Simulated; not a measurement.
# Na on a Sn site in La2Sn4Ru

Level of theory: r2SCAN, no spin polarisation, scalar-relativistic; plane waves to 500 eV (PAW set soft_2), k-mesh 3×3×3.

The relaxed host crystal (no gap at this level of theory):

```yaml
crystal:
  lattice:
    - [4.62469, 0.00008, 0.00005]
    - [0.00003, 4.71670, -0.00250]
    - [-0.00213, -2.34111, 8.67794]
  atoms:
    - { symbol: La, position: [0.74998, 0.89645, 0.79156] }
    - { symbol: La, position: [0.25013, 0.09910, 0.20603] }
    - { symbol: Ru, position: [0.74980, 0.69636, 0.38498] }
    - { symbol: Sn, position: [0.75008, 0.54074, 0.08770] }
    - { symbol: Sn, position: [0.25001, 0.43159, 0.86128] }
    - { symbol: Sn, position: [0.75010, 0.26184, 0.51858] }
    - { symbol: Sn, position: [0.24989, 0.75890, 0.51987] }
```

Supercell of 28 atoms, rows of the matrix [[0,2,0],[1,0,1],[1,-1,-1]] times the cell vectors; Na on a Sn site at (0.750, 0.541, 0.088) in fractions of the cell above. Atoms are relaxed at the host's cell, from a start shaken by 0.05 Å near the defect.

Distances from the Na atom (Å), by shell of the perfect crystal:

| shell | perfect crystal | relaxed, charge 0 |
| --- | --- | --- |
| 1 Ru | 2.58 | 2.77 |
| 2 Sn | 3.03 | 3.14 (3.13 to 3.15) |
| 6 La | 3.47 (3.46 to 3.50) | 3.63 (3.57 to 3.69) |

| charge | gap of the cell on the mesh (eV) |
| --- | --- |
| 0 | 0.00 |

Formation energy of the neutral defect: 2.37 eV, taking atoms from and to the elements' standard states (no corrections for gases), so it belongs to those chemical potentials alone.

Caveats: small supercell, so energies and levels can be off by tenths of an eV; one random start near the defect, so other minima are possible.

Wall-clock times, where recorded: r2SCAN single point (28 atoms), 85 s; r2SCAN cell relaxation (7 atoms), 5.4 min; r2SCAN relaxation (28 atoms), 14 min. They ran on 8 threads of Intel Xeon Platinum 8488C (Sapphire Rapids). Launch command: `dft run input.yaml --threads 8 --pin off --max-ram 14336MiB --backend cpu --events-out ev --progress --plain --runs-dir out`. This isn't a like-for-like benchmark. The machines were shared, so the times are rough. The program was a development build.
